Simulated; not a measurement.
# ZnSe: energy above lowest point against volume scale

Free energy against uniform scaling of the volume at fixed shape and fractions; periodic cell, basis, potentials, k mesh and filling as listed. The results are calculated, by an electronic-structure code.

The cell before it is scaled or strained (space group P4/nmm, No. 129):
```
cell vectors (Å)
   4.1213     0.0000     0.0000
   0.0000     4.1213     0.0000
   0.0000     0.0000     6.0905
atoms (fractions of the cell vectors)
Zn  0.00000  0.00000  0.00000
Zn  0.50000  0.50000  0.00000
Se  0.00000  0.50000  0.24628
Se  0.50000  0.00000  0.75372
```

Settings of every row: functional r2SCAN; dispersion D3(BJ); potentials PAW; wave cutoff 500 eV; density cutoff 2000 eV; k mesh 6x6x4; k shift 0x0x0; occupations fixed; smearing width 0 eV; spin none.

Limits: a layered crystal: even scaling strains the bonds within the layers, so this curve is stiffer than the crystal under pressure; dispersion damping borrowed; minimum outside the range; the cell comes from a prototype or a list of computed structures and needn't be the stable phase.

| row | volume scale | V (Å³/atom) | energy above lowest point (meV/atom) |
| --- | --- | --- | --- |
| 1 | 0.9406 | 24.326 | 0 |
| 2 | 0.9703 | 25.094 | 5.2 |
| 3 | 1 | 25.862 | 17.9 |
| 4 | 1.0297 | 26.63 | ? |
| 5 | 1.0594 | 27.398 | 61.8 |

Question: what energy above lowest point should row 4 give?

Worked fit of energy above lowest point. Take u = (V_r/V)^(2/3) − 1 with V_r = 25.478 Å³ an atom, which is twice the finite (Eulerian) strain; such expansions in the strain, on which the Birch-Murnaghan equation of state is built, carry the rest volume and the bulk modulus. The shown rows have u = 0.03133, 0.01018, -0.00992, -0.04728. Least squares give energy above lowest point = 10.68 − 635.8 × u + 9420 × u² meV/atom; a straight line predicts inner rows, each left out in turn, worse (root mean square 9.1 against 0.034 meV/atom). All shown rows lie on it to the printed digit. The withheld row has u = -0.02905, so the fit gives 10.68 − 635.8 × (-0.02905) + 9420 × (-0.02905)² = 37.1 meV/atom.

The calculation gave 37.1 meV/atom. The fit meets it to the printed digit.

Run times: 5 timed runs behind this (inputs of 4 atoms) needed 9.4 to 19 s of wall time each (median 17 s), on one thread of Intel Xeon at 2.3 GHz. The hosts were shared, so the times are rough. The program was a development build.
